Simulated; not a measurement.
Crystal: Fe2Si.

```xyz
3
Lattice="-1.3475 1.3475 4.4526 1.3475 -1.3475 4.4526 1.3475 1.3475 -4.4526" Properties=species:S:1:pos:R:3 pbc="T T T"
Fe    0.0000    0.0000    5.8807
Fe    0.0000    0.0000    3.0245
Si    0.0000    0.0000    0.0000
```

The cell comes from a database or a generator and needn't be the stable form of this composition.

Base run:

```yaml
Program: an electronic-structure code
Functional: PBEsol
Potentials_or_basis: built-in PAW
Cutoff: "420 eV (not typed: the program's choice for these potentials)"
k_mesh: 11 × 11 × 11
Occupations: fermi-dirac, width 0.05 eV
Spin: collinear spin, ferromagnetic start
Starting_moments: "[4.5, 4.5, 0.0] μB"
Fixed_moment: 9 μB
```

Its results: pressure 85.8 GPa; site moments Fe +3.65; Si +0.57 μB; largest force 1.952 eV/Å.

Task: The run is repeated on the same cell with these changes: fixed moment from 9 μB to 4.5 μB; moments at the start from [4.5, 4.5, 0.0] to [2.25, 2.25, 0.0]. What comes out?

Result: Pressure 9.3 GPa; site moments Fe +2.20; Si -0.02 μB; largest force 0.626 eV/Å.

Caveats: the total moment is fixed, so each spin has its own Fermi level; the PAW data sets come from PBE, with cores solved anew for the run's functional, which leaves a small shift of forces and pressure; the thresholds are loose for stress; the pressure on the cell as given is tens of GPa (some runs); forces of over 1 eV/Å show positions far from the minimum, so gaps and moduli don't describe the material at rest (some runs).

Cost: of two timed runs behind this (PBEsol single point; inputs of 3 atoms), the shorter took 10 s of wall time and the longer 11 s, on 2 threads of Arm Neoverse V1. Launch command: `dft run input.yaml --threads 2 --pin off --max-ram 5632MiB --backend cpu --events-out ev --progress --plain --runs-dir out`. The hosts were shared, so the times are rough. The program was a development build.
